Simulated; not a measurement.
A relaxation of cell and atoms of BaTiO3 (R3m) from a database of computed structures with the program, at the level PBEsol. The input holds the cell as the database lists it.

```yaml
crystal:
  lattice:
    - [2.8482561214, 1.6444414384, 2.3355603327]
    - [-2.8482561214, 1.6444414384, 2.3355603327]
    - [0.0, -3.2888828769, 2.3355603327]
  atoms:
    - { symbol: Ba, position: [0.00014604, 0.00014604, 0.00014604] }
    - { symbol: Ti, position: [0.51333771, 0.51333771, 0.51333771] }
    - { symbol: O, position: [0.48895031, 0.97971663, 0.48895031] }
    - { symbol: O, position: [0.48895031, 0.48895031, 0.97971663] }
    - { symbol: O, position: [0.97971663, 0.48895031, 0.48895031] }
kpoints:
  mp_grid: { grid: [6, 6, 6] }
hamiltonian:
  xc: pbesol
scf:
  occupations: { method: fermi_dirac, width: 0.03 }
relax:
  f_tol: 0.01
  cell: {}
  max_steps: 120
```

The trajectory has 11 recorded frames, each with fractional positions and then forces in eV/Å along x, y and z. The last, and any step after a large change of cell, is solved on a basis re-selected at its cell; pressure is positive in compression.

Step 1: energy 0.0 meV/atom from step 1, largest force component 0.190 eV/Å, pressure -4.64 GPa; a = 4.034 Å, b = 4.034 Å, c = 4.034 Å, α = 89.84°, β = 89.84°, γ = 89.84°
```
Ba 0.0001 0.0001 0.0001     0.000   0.000   0.062
Ti 0.5133 0.5133 0.5133     0.000   0.000   0.190
O  0.4890 0.9797 0.4890     0.046  -0.026  -0.084
O  0.4890 0.4890 0.9797     0.000   0.053  -0.084
O  0.9797 0.4890 0.4890    -0.046  -0.026  -0.084
```

Step 2: energy -6.9 meV/atom from step 1, largest force component 0.125 eV/Å, pressure +0.90 GPa; a = 3.987 Å, b = 3.987 Å, c = 3.987 Å, α = 89.75°, β = 89.75°, γ = 89.75°
```
Ba 0.0024 0.0024 0.0024     0.000   0.000  -0.056
Ti 0.5136 0.5136 0.5136     0.000   0.000  -0.125
O  0.4866 0.9818 0.4866     0.038  -0.022   0.060
O  0.4866 0.4866 0.9818     0.000   0.044   0.060
O  0.9818 0.4866 0.4866    -0.038  -0.022   0.060
```

Step 3: energy -7.0 meV/atom from step 1, largest force component 0.089 eV/Å, pressure -0.04 GPa; a = 3.994 Å, b = 3.994 Å, c = 3.994 Å, α = 89.89°, β = 89.89°, γ = 89.89°
```
Ba 0.0008 0.0008 0.0008     0.000   0.000   0.016
Ti 0.5133 0.5133 0.5133     0.000   0.000  -0.089
O  0.4879 0.9811 0.4879    -0.010   0.006   0.024
O  0.4879 0.4879 0.9811     0.000  -0.012   0.024
O  0.9811 0.4879 0.4879     0.010   0.006   0.024
```

**Question.** How does the relaxation go on, and where does it end?

**Answer.**
Step 4: energy -7.1 meV/atom from step 1, largest force component 0.039 eV/Å, pressure -0.06 GPa; a = 3.995 Å, b = 3.995 Å, c = 3.995 Å, α = 89.80°, β = 89.80°, γ = 89.80°
```
Ba 0.0014 0.0014 0.0014     0.000   0.000  -0.020
Ti 0.5128 0.5128 0.5128     0.000   0.000  -0.039
O  0.4880 0.9808 0.4880    -0.030   0.018   0.020
O  0.4880 0.4880 0.9808     0.000  -0.035   0.020
O  0.9808 0.4880 0.4880     0.030   0.018   0.020
```

Step 5 (rejected): energy -7.3 meV/atom from step 1, largest force component 0.084 eV/Å, pressure +0.07 GPa; a = 3.986 Å, b = 3.986 Å, c = 3.986 Å, α = 89.96°, β = 89.96°, γ = 89.96°
```
Ba 0.0001 0.0001 0.0001     0.000   0.000  -0.020
Ti 0.5096 0.5096 0.5096     0.000   0.000   0.084
O  0.4890 0.9834 0.4890     0.023  -0.013  -0.021
O  0.4890 0.4890 0.9834     0.000   0.027  -0.021
O  0.9834 0.4890 0.4890    -0.023  -0.013  -0.021
```

Step 6: energy -7.3 meV/atom from step 1, largest force component 0.008 eV/Å, pressure -0.05 GPa; a = 3.991 Å, b = 3.991 Å, c = 3.991 Å, α = 89.85°, β = 89.85°, γ = 89.85°
```
Ba 0.0003 0.0003 0.0003     0.000   0.000   0.007
Ti 0.5116 0.5116 0.5116     0.000   0.000   0.007
O  0.4885 0.9822 0.4885     0.007  -0.004  -0.004
O  0.4885 0.4885 0.9822     0.000   0.008  -0.004
O  0.9822 0.4885 0.4885    -0.007  -0.004  -0.004
```

Step 7: energy -7.3 meV/atom from step 1, largest force component 0.000 eV/Å, pressure +0.01 GPa; a = 3.991 Å, b = 3.991 Å, c = 3.991 Å, α = 89.86°, β = 89.86°, γ = 89.86°
```
Ba 0.0005 0.0005 0.0005     0.000   0.000   0.000
Ti 0.5117 0.5117 0.5117     0.000   0.000   0.000
O  0.4884 0.9820 0.4884     0.000   0.000   0.000
O  0.4884 0.4884 0.9820     0.000   0.000   0.000
O  0.9820 0.4884 0.4884     0.000   0.000   0.000
```

Step 8: energy -6.0 meV/atom from step 1, largest force component 0.001 eV/Å, pressure -0.18 GPa; a = 3.991 Å, b = 3.991 Å, c = 3.991 Å, α = 89.86°, β = 89.86°, γ = 89.86°
```
Ba 0.0005 0.0005 0.0005     0.000   0.000   0.001
Ti 0.5117 0.5117 0.5117     0.000   0.000   0.000
O  0.4884 0.9820 0.4884     0.000   0.000   0.000
O  0.4884 0.4884 0.9820     0.000   0.000   0.000
O  0.9820 0.4884 0.4884     0.000   0.000   0.000
```

Step 9: energy -6.1 meV/atom from step 1, largest force component 0.007 eV/Å, pressure +0.09 GPa; a = 3.988 Å, b = 3.988 Å, c = 3.988 Å, α = 89.87°, β = 89.87°, γ = 89.87°
```
Ba 0.0003 0.0003 0.0003     0.000   0.000   0.005
Ti 0.5114 0.5114 0.5114     0.000   0.000   0.000
O  0.4886 0.9823 0.4886    -0.006   0.003  -0.001
O  0.4886 0.4886 0.9823     0.000  -0.007  -0.001
O  0.9823 0.4886 0.4886     0.006   0.003  -0.001
```

Step 10: energy -6.1 meV/atom from step 1, largest force component 0.001 eV/Å, pressure 0.00 GPa; a = 3.989 Å, b = 3.989 Å, c = 3.989 Å, α = 89.87°, β = 89.87°, γ = 89.87°
```
Ba 0.0004 0.0004 0.0004     0.000   0.000   0.001
Ti 0.5115 0.5115 0.5115     0.000   0.000   0.000
O  0.4885 0.9822 0.4885    -0.001   0.000   0.000
O  0.4885 0.4885 0.9822     0.000  -0.001   0.000
O  0.9822 0.4885 0.4885     0.001   0.000   0.000
```

Step 11: energy -6.0 meV/atom from step 1, largest force component 0.001 eV/Å, pressure -0.01 GPa; a = 3.989 Å, b = 3.989 Å, c = 3.989 Å, α = 89.87°, β = 89.87°, γ = 89.87°
```
Ba 0.0004 0.0004 0.0004     0.000   0.000   0.001
Ti 0.5115 0.5115 0.5115     0.000   0.000   0.000
O  0.4885 0.9822 0.4885    -0.001   0.000   0.000
O  0.4885 0.4885 0.9822     0.000  -0.001   0.000
O  0.9822 0.4885 0.4885     0.001   0.000   0.000
```

The walk took 9 steps and changed the volume by -3.3 %. The last SCF, on a fresh basis, lies 6.0 meV an atom below the first. Final cell: it is trigonal, R3m (No. 160); conventional cell a = 5.635 Å, c = 6.925 Å, 12.69 Å³ an atom. Around Ba lie 12 O at 2.76–2.89 Å; around Ti lie 6 O at 1.88–2.12 Å; around O lie 2 Ti at 1.88–2.12 Å and 4 Ba at 2.76–2.89 Å.

Command: `dft run input.yaml --threads 2 --pin off --max-ram 2211MiB --backend cpu --events-out ev --progress --plain --runs-dir out`. Wall time 28 s on 2 threads of Arm Neoverse V2 (shared host); peak host memory 0.41 GiB.

Calculated for a static, non-magnetic cell.
